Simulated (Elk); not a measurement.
## NaCl in Elk: the effect of functional

NaCl:

```xyz
2
Lattice="0.0000 2.7941 2.7941 2.7941 0.0000 2.7941 2.7941 2.7941 0.0000" Properties=species:S:1:pos:R:3 pbc="T T T"
Cl    2.7941    2.7941    2.7941
Na    0.0000    0.0000    0.0000
```

The cell is a database's computed one.

Alike in all runs:

| Item | Value |
| --- | --- |
| Program | Elk 11.2.3 (patched build) |
| Task | band structure |
| Potentials or basis | APW+lo |
| rgkmax | 8 |
| k mesh | 8 × 8 × 8 |
| Occupations | fermi-dirac, width 0.05 eV |
| Spin | no spin polarisation |

```csv
functional,gap on the mesh (eV)
LDA,4.81
PBEsol,5.05
TB-mBJ,?
```

**Question.** What does the run with functional TB-mBJ give?

**Answer.** gap on the mesh 8.40 eV.

Caveats: this is a model potential without an energy functional, so only levels have meaning (some runs).

Run times: 3 timed runs behind this (inputs of 2 atoms) needed 13 to 58 s of wall time each, on 2 threads of Arm Neoverse V1. The hosts were shared, so the times are rough.
